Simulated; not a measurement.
**BaMn2Sb2: equation of state with rPW86-PBE**

BaMn2Sb2:

```
CELL_PARAMETERS angstrom
-2.26515 2.26515 6.47191
2.26515 -2.26515 6.47191
2.26515 2.26515 -6.47191
ATOMIC_POSITIONS crystal
Ba 0.00000 0.00000 0.00000
Sb 0.36377 0.36377 0.00000
Sb 0.63623 0.63623 0.00000
Mn 0.25000 0.75000 0.50000
Mn 0.75000 0.25000 0.50000
```

The cell is a database's computed one.

```
Program             : unnamed code
Task                : equation of state
Functional          : rPW86-PBE
Potentials or basis : built-in PAW
Cutoff              : 420 eV
Density cutoff      : 1680 eV
k mesh              : 8 × 8 × 8
Occupations         : fermi-dirac, width 0.05 eV
Spin                : collinear spin, ferromagnetic start
Starting moments    : [0.0, 0.0, 0.0, 4.0, 4.0] μB
```

```yaml
Equilibrium_volume: "28.25 Å³/atom (rough: see the caveat)"
Bulk_modulus_at_fixed_shape_and_positions: 32 GPa (rough)
```

Energy against volume, from the lowest point:
```tsv
volume (Å³/atom)	energy (meV/atom)
24.972	49.60
25.503	33.17
26.034	20.69
26.565	11.45
27.097	5.08
27.628	1.33
28.159	0.00
```

All runs of the series together: 4.9 min on 2 threads of Arm Neoverse V1, with other jobs on the host.

Caveat: the potentials were made for another functional, which shifts forces and pressure; the minimum lies near or beyond the end of the volumes run; the cell was scaled at fixed shape and fractional positions, which overstates the stiffness of a crystal with free parameters, most of all of layers and chains. Spin-orbit coupling is left out, which matters for the levels of Ba, Sb.
